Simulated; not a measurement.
Density of states of TaPbSe2 (P-6m2, a = 3.483 Å, b = 3.483 Å, c = 9.495 Å, α = 90.00°, β = 90.00°, γ = 120.00°), in states per eV and primitive cell, averaged over bins of 0.5 eV. Computed with DFT PBE, scalar-relativistic, plane waves, PAW.

Plane waves to 420 eV, a k mesh through Γ of 15×15×6 on the computed 4-atom cell and Gaussian smearing (0.10 eV); no spin polarisation.

The cell is relaxed at this level. The states (both spins) are summed by tetrahedra on a 23×23×9 mesh at the self-consistent density. Energies are bin centres; the table starts no lower than −8 eV and ends at 6 eV, or lower where the solved bands end.

It is a metal at this level.

| E − E_F (eV) | total | Ta 5d | Se 4p | Pb 6p | Pb 6s | Ta 6s |
| --- | --- | --- | --- | --- | --- | --- |
| -7.80 | 0.89 | 0.01 | 0.08 | 0.07 | 0.71 | 0.00 |
| -7.30 | 0.91 | 0.01 | 0.09 | 0.03 | 0.77 | 0.00 |
| -6.80 | 0.00 | 0.00 | 0.00 | 0.00 | 0.00 | 0.00 |
| -6.30 | 0.13 | 0.02 | 0.07 | 0.02 | 0.00 | 0.01 |
| -5.80 | 1.41 | 0.21 | 0.89 | 0.06 | 0.02 | 0.16 |
| -5.30 | 2.15 | 0.37 | 1.35 | 0.07 | 0.02 | 0.23 |
| -4.80 | 2.99 | 0.62 | 2.04 | 0.11 | 0.02 | 0.09 |
| -4.30 | 2.66 | 0.52 | 1.77 | 0.10 | 0.06 | 0.07 |
| -3.80 | 1.75 | 0.36 | 1.14 | 0.10 | 0.04 | 0.03 |
| -3.30 | 2.84 | 0.61 | 1.97 | 0.14 | 0.03 | 0.02 |
| -2.80 | 3.13 | 0.73 | 1.97 | 0.32 | 0.02 | 0.02 |
| -2.30 | 4.22 | 0.86 | 2.58 | 0.62 | 0.04 | 0.01 |
| -1.80 | 3.61 | 0.58 | 2.27 | 0.59 | 0.06 | 0.01 |
| -1.30 | 1.07 | 0.15 | 0.34 | 0.48 | 0.07 | 0.01 |
| -0.80 | 1.48 | 0.78 | 0.19 | 0.38 | 0.06 | 0.02 |
| -0.30 | 2.45 | 1.52 | 0.38 | 0.38 | 0.05 | 0.02 |
| 0.20 | 1.07 | 0.54 | 0.13 | 0.31 | 0.05 | 0.01 |
| 0.70 | 0.90 | 0.20 | 0.07 | 0.52 | 0.04 | 0.01 |
| 1.20 | 1.41 | 0.35 | 0.13 | 0.74 | 0.04 | 0.01 |
| 1.70 | 1.84 | 0.57 | 0.16 | 0.87 | 0.04 | 0.02 |
| 2.20 | 2.50 | 1.13 | 0.27 | 0.82 | 0.03 | 0.03 |
| 2.70 | 4.87 | 2.93 | 0.95 | 0.62 | 0.01 | 0.08 |
| 3.20 | 4.17 | 2.12 | 0.90 | 0.67 | 0.02 | 0.08 |
| 3.70 | 4.09 | 1.56 | 1.01 | 0.87 | 0.02 | 0.13 |
| 4.20 | 1.67 | 0.48 | 0.37 | 0.33 | 0.01 | 0.15 |
| 4.70 | 3.30 | 0.89 | 0.79 | 0.70 | 0.01 | 0.27 |
| 5.20 | 1.65 | 0.24 | 0.27 | 0.40 | 0.01 | 0.25 |
| 5.70 | 1.29 | 0.11 | 0.18 | 0.26 | 0.00 | 0.24 |

The columns after the total are the main Löwdin projections on the occupied valence shells of the potentials; 2 others are left out. The rest of the total lies in those, in shells that are empty in the free atom, which aren't projected, and between the atoms.

Spin-orbit coupling is left out, which matters for the bands of heavy elements. Spin polarisation was left out, and a magnetic state may lie lower.

Cost: 1 run of about 3.7 core-minutes, on Intel Xeon Platinum 8175M (Skylake/Cascade Lake) (shared hosts).